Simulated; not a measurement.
Crystal: TiSeS.

```xyz
3
Lattice="3.4883 0.0000 0.0000 -1.7441 3.0209 0.0000 0.0000 0.0000 6.1819" Properties=species:S:1:pos:R:3 pbc="T T T"
Se    1.7441    1.0070    1.5035
Ti    0.0000    2.0140    6.0952
S     0.0000    0.0000    4.7651
```

The cell comes from a database or a generator and needn't be the stable form of this composition.

Base run:

| Item | Value |
| --- | --- |
| Program | unnamed code |
| Functional | PBE0 |
| Potentials or basis | built-in PAW |
| Cutoff | 420 eV (not typed: the program's choice for these potentials) |
| k mesh | 6 × 6 × 4 |
| Occupations | fermi-dirac, width 0.05 eV |
| Spin | no spin polarisation |

Its results: band gap on the k mesh 0.88 eV, indirect (least direct gap 1.31 eV); pressure -0.6 GPa; largest force 0.287 eV/Å.

Q: The run is repeated on the same cell with these changes: functional from PBE0 to HSE06. What comes out?

A: Band gap on the k mesh 0.25 eV, indirect (least direct gap 0.71 eV); pressure -0.6 GPa; largest force 0.266 eV/Å.

Caveats: this functional lacks dispersion, which binds the layers, so the pressure and a relaxed spacing across them are unreliable; the PAW data sets come from PBE, with cores solved anew for the run's functional, which leaves a small shift of forces and pressure; the thresholds are loose for stress.

Wall times with 3 atoms in the input: HSE06 band structure, 2.3 min; PBE0 single point, 2.4 min. They ran on one NVIDIA H100 GPU, with 2 threads of AMD EPYC 7R13 (Zen 3). Each time covers all that its run computed. The hosts were shared with other jobs. The program was a development build.
